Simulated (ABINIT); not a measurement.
Set up this calculation in ABINIT 10.8.3 (patched build), as the native input.

| Property | Result |
| --- | --- |
| Task | band structure |
| Functional | PBE |
| Potentials or basis | JTH PAW PBE v2.0 |
| Cutoff | 435 eV |
| k mesh | 9 × 9 × 8 |
| Occupations | fermi-dirac, width 0.05 eV |
| Spin | no spin polarisation |
| Fine-grid cutoff | 870.764 eV |

Crystal: TiRh.

```
CELL_PARAMETERS angstrom
2.98800 0.00000 0.00000
0.00000 2.98800 0.00000
0.00000 0.00000 3.35000
ATOMIC_POSITIONS crystal
Rh 0.00000 0.00000 0.00000
Ti 0.50000 0.50000 0.50000
```

These files were run (other wordings do the same):

run.abi

```
# Datasets: ground state, then fixed potential
ndtset 2

# Pseudopotentials
pp_dirpath "./"
pseudos "Rh.GGA_PBE-JTH.xml, Ti.GGA_PBE-JTH.xml"

# Structure
acell 3*1.0
rprim
     5.6465016604     0.0000000000     0.0000000000
     0.0000000000     5.6465016604     0.0000000000
     0.0000000000     0.0000000000     6.3305825175
ntypat 2
znucl 45 22
natom 2
typat 1 2
xred
     0.0000000000     0.0000000000     0.0000000000
     0.5000000000     0.5000000000     0.5000000000

# Plane-wave basis
ecut 435.382180 eV
pawecutdg 32.0
pawxcdev 0

# Exchange and correlation
ixc 11

# Bands and occupations
occopt 3
tsmear 0.05 eV

# SCF cycle
nstep 100

# Output
iomode 3
prtwf 0
prteig 0
prtebands 0
enunit 1
prtden1 1

# Dataset 1
kptopt1 1
ngkpt1 9 9 8
nshiftk1 1
shiftk1 0.0 0.0 0.0
nband1 19
tolvrs1 1.0e-9

# Dataset 2: bands along G-X-M-G-Z-R-A-Z
iscf2 -2
getden2 1
nband2 25
nbdbuf2 4
tolwfr2 1.0e-11
kptopt2 -7
ndivsm2 6
prteig2 1
prtvol2 -3
kptbounds2
     0.0000000000     0.0000000000     0.0000000000
     0.0000000000     0.5000000000     0.0000000000
     0.5000000000     0.5000000000     0.0000000000
     0.0000000000     0.0000000000     0.0000000000
     0.0000000000     0.0000000000     0.5000000000
     0.0000000000     0.5000000000     0.5000000000
     0.5000000000     0.5000000000     0.5000000000
     0.0000000000     0.0000000000     0.5000000000
```

Potentials or basis: JTH PAW PBE v2.0.

The run is started by

```sh
$ abinit run.abi > log 2>&1
```

Results of the run:

The pressure is 0.6 GPa. The band gap on the k mesh is none (metal or under the smearing width) and the valence electrons inside the program's atomic spheres are Rh 14.94; Ti 10.16.

Run time: 60 s on 1 thread of Arm Neoverse V2 (shared host), peak memory 0.11 GiB.
